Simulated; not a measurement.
Crystal: Ge.

```xyz
4
Lattice="0.0000 2.8857 5.1157 2.6305 0.0000 5.1157 2.6305 2.8857 0.0000" Properties=species:S:1:pos:R:3 pbc="T T T"
Ge    2.6305    4.1929    5.1157
Ge    2.6305    1.5786    5.1157
Ge    2.6305    2.8857    2.2318
Ge    2.6305    2.8857    7.9995
```

This isn't the form of Ge at room conditions, which is diamond.

Base run:

- Program: an electronic-structure code
- Functional: r2SCAN
- Potentials or basis: all-electron LAPW, scalar-relativistic
- Cutoff: 246 eV (chosen from the basis error)
- Basis error allowed: 0.002 eV/atom
- k mesh: 7 × 7 × 7
- Occupations: fermi-dirac, width 0.05 eV
- Spin: no spin polarisation

Its results: pressure -2.5 GPa; largest force 0.051 eV/Å.

Problem. The run is repeated on the same cell with these changes: functional from r2SCAN to PBEsol. What comes out?

Solution. Pressure -3.5 GPa; largest force 0.043 eV/Å.

Wall times with 4 atoms in the input: PBEsol band structure, 45 s; r2SCAN band structure, 52 s. They ran on 2 threads of Arm Neoverse V1. Each time covers all that its run computed. The hosts were shared, and the program was a development build.
